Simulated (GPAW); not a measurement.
# SnSeS (P3m1) in GPAW: reference runs, part 2 of 2

GPAW 26.7.0. Earlier steps stand in the parts before.

## 4. Equation of state, PBE

File run.py:

```python
from ase.eos import EquationOfState
from ase.io import Trajectory, read
from ase.units import GPa
from gpaw import GPAW, PW

atoms = read('POSCAR')

traj = Trajectory('eos.traj', 'w')
volumes, energies = [], []
for x in [0.94, 0.96, 0.98, 1.0, 1.02, 1.04, 1.06]:
    a = atoms.copy()
    a.set_cell(atoms.cell * x**(1 / 3), scale_atoms=True)
    calc = GPAW(mode=PW(600),
                xc='PBE',
                kpts={'size': (8, 8, 4), 'gamma': True},
                occupations={'name': 'fermi-dirac', 'width': 0.05},
                nbands=24,
                convergence={'density': 1e-05, 'energy': 1e-05},
                maxiter=150,
                txt=f'eos-{x:.2f}.txt')
    a.calc = calc
    energies.append(a.get_potential_energy(force_consistent=True))
    volumes.append(a.get_volume())
    p = -a.get_stress()[:3].mean() / GPa
    calc.write(f'eos-{x:.2f}.gpw')
    traj.write(a)
    print(f'{x:.2f} {volumes[-1]:10.4f} A^3 {energies[-1]:14.6f} eV {p:9.3f} GPa', flush=True)

v0, e0, B = EquationOfState(volumes, energies, eos='birchmurnaghan').fit()
print(f'V0 = {v0:.4f} A^3, E0 = {e0:.6f} eV, B0 = {B / GPa:.2f} GPa')
```

File POSCAR:

```
SnSeS
1.0
    3.7602027100      0.0000000000      0.0000000000
   -1.8801013550      3.2564310702      0.0000000000
    0.0000000000      0.0000000000      6.3640250100
Sn Se S
1 1 1
Direct
    0.3333333333      0.6666666667      0.0076460600
    0.0000000000      0.0000000000      0.7577104000
    0.6666666667      0.3333333333      0.2346445400
```

Potentials or basis: GPAW PAW data sets (gpaw-data 1.2.1), pw.

The run is started by

```bash
OMP_NUM_THREADS=1 python run.py
```

Standard output:

```text
__  _  _
 | _ |_)|_||  |
 |__||  | ||/\| - 26.7.0

Input parameters:
  mode=PW(ecut=600.0),
  convergence={'density': 1e-05, 'energy': 1e-05},
  kpts=MonkhorstPack(size=(8, 8, 4), gamma=True),
  maxiter=150,
  nbands=24,
  occupations=Occupations(name='fermi-dirac', width=0.05),
  xc=XC(name='PBE')

Diagonalizing LCAO Hamiltonian
Converting LCAO to pw mode

       Se

            S
        Sn

Atoms  # Å, Bohr magnetons
|   | symbol |         x |        y |        z |    initial magnetic moments |
|---|--------|-----------|----------|----------|-----------------------------|
| 0 |     Sn | -0.000000 | 2.126636 | 0.047666 | ( 0.0000,  0.0000,  0.0000) |
| 1 |     Se |  0.000000 | 0.000000 | 4.723650 | ( 0.0000,  0.0000,  0.0000) |
| 2 |      S |  1.841721 | 1.063318 | 1.462800 | ( 0.0000,  0.0000,  0.0000) |

Unit cell  # Å
| periodic |         x |        y |        z |  lengths |     angles |
|----------|-----------|----------|----------|----------|------------|
|      yes |  3.683442 | 0.000000 | 0.000000 | 3.683442 |  90.000000 |
|      yes | -1.841721 | 3.189955 | 0.000000 | 3.683442 |  90.000000 |
|      yes |  0.000000 | 0.000000 | 6.234110 | 6.234110 | 120.000000 |

Number of symmetries: 6
Symmetry operations  # r_c * U_cc + t_c -> r_c
|   | kind |            matrix            |
|---|------|------------------------------|
| 0 |  σ   |  1, 1, 0,  0,-1, 0,  0, 0, 1 |
| 1 |  E   |  1, 0, 0,  0, 1, 0,  0, 0, 1 |
| 2 |  C3  |  0, 1, 0, -1,-1, 0,  0, 0, 1 |
| 3 |  σ   |  0,-1, 0, -1, 0, 0,  0, 0, 1 |
| 4 |  σ   | -1, 0, 0,  1, 1, 0,  0, 0, 1 |
[... 149 lines left out ...]
- Maximum integral of absolute [eigenst]ate change: 4e-08 eV^2 / valence electron
maximum number of iterations: 150

SCF iterations
|iter     | |      energy | eigst |  dens |
|---------|-|-------------|-------|-------|
|iter:   1| |  -12.923841 | +0.11 |       |
|iter:   2| |  -12.852676 | -1.91 | -1.17 |
|iter:   3| |  -12.595232 | -1.75 | -1.21 |
|iter:   4| |  -12.577014 | -2.52 | -1.69 |
|iter:   5| |  -12.575992 | -3.85 | -2.09 |
|iter:   6| |  -12.575805 | -4.11 | -2.39 |
|iter:   7| |  -12.575728 | -5.18 | -3.03 |
|iter:   8| |  -12.575735c| -6.17 | -3.44 |
|iter:   9| |  -12.575736c| -7.20 | -4.01 |
|iter:  10| |  -12.575736c| -7.45c| -4.65 |
|iter:  11| |  -12.575736c| -8.02c| -5.50c|

Converged in 11 steps
Energy contributions relative to reference atoms: (reference = -244971.845335)

Energy contributions:
  Kinetic:          31.605295
  Coulomb:         -28.090273
  Zero:             -0.006947
  External:          0.000000
  Xc:              -16.083811
  Entropy:          -0.000002
  Spinorbit:         0.000000
  ----------------------------
  Free energy:     -12.575737
  Extrapolated:    -12.575736

dipole moment: (-8.168550, -10.942653, -19.708197)  # |e|*Ang

Fermi level: 5.421
Eigenvalues  # (at kpt = [0.000, 0.000, 0.000])
| band index |      eig [eV] | occ [0-2] |
|------------|---------------|-----------|
|          0 |       -16.344 |     2.000 |
|        ... |               |           |
|          5 |        -9.295 |     2.000 |
|          6 |        -7.371 |     2.000 |
|          7 |        -0.960 |     2.000 |
|          8 |         3.827 |     2.000 |
|          9 |         3.827 |     2.000 |
|         10 |         4.505 |     2.000 |
[... 8 lines left out ...]
|         19 |        13.984 |     0.000 |
|         20 |        14.875 |     0.000 |
|        ... |               |           |
|         23 |        16.062 |     0.000 |

Gap: 1.119 eV
Transition (v -> c):
  (s=0, k=2, n=12, [0.00, 0.00, 0.50]) -> (s=0, k=34, n=13, [0.50, 0.50, 0.50])
Direct/indirect transitions are different
Direct gap: 1.583 eV
Transition at: (s=0, k=33, n=12, [0.50, 0.50, 0.25])

Stress tensor  # eV/Ang^3
|         x |         y |         z |
|-----------|-----------|-----------|
| -0.042238 |  0.000000 |  0.000000 |
|  0.000000 | -0.042238 |  0.000000 |
|  0.000000 |  0.000000 | -0.041325 |

# Writing to eos-0.94.gpw (mode='')
```

What came out:

```
Equilibrium volume                        : 26.69 Å³/atom
Bulk modulus at fixed shape and positions : 61 GPa
Pressure derivative of the bulk modulus   : 4.8
```

Energy against volume, from the lowest point:
```csv
volume (Å³/atom),energy (meV/atom)
24.417,43.70
24.936,24.84
25.456,11.68
25.975,3.57
26.495,0.00
27.015,0.46
27.534,4.54
```

Caveat: the cell was scaled at fixed shape and fractional positions, which overstates the stiffness of a crystal with free parameters, most of all of layers and chains; this functional lacks dispersion, which binds the layers, so the pressure and a relaxed spacing across them are unreliable.

## 5. The runs side by side

| task | cell | gap on the mesh (eV) | pressure (GPa) | largest force (eV/Å) |
| --- | --- | --- | --- | --- |
| single point | as given | 1.01 | 1.7 | 0.23 |
| single point | atoms moved at random, drawn with an rms of 0.05 Å | 0.95 | 1.9 | 0.54 |
| equation of state | as given | - | - | - |

Alike in all rows: level PBE; potentials or basis GPAW PAW data sets (gpaw-data 1.2.1), pw; no spin polarisation; k mesh 8 × 8 × 4; cutoff (eV) 600; smearing fermi-dirac 0.05 eV.

Caveats: spin-orbit coupling is left out, which moves the levels of the heavy elements (some runs); this functional lacks dispersion, which binds the layers, so the pressure and a relaxed spacing across them are unreliable (some runs); the cell was scaled at fixed shape and fractional positions, which overstates the stiffness of a crystal with free parameters, most of all of layers and chains (some runs).

Total energies depend on the potentials used, so only differences within one code and one set of settings carry meaning.
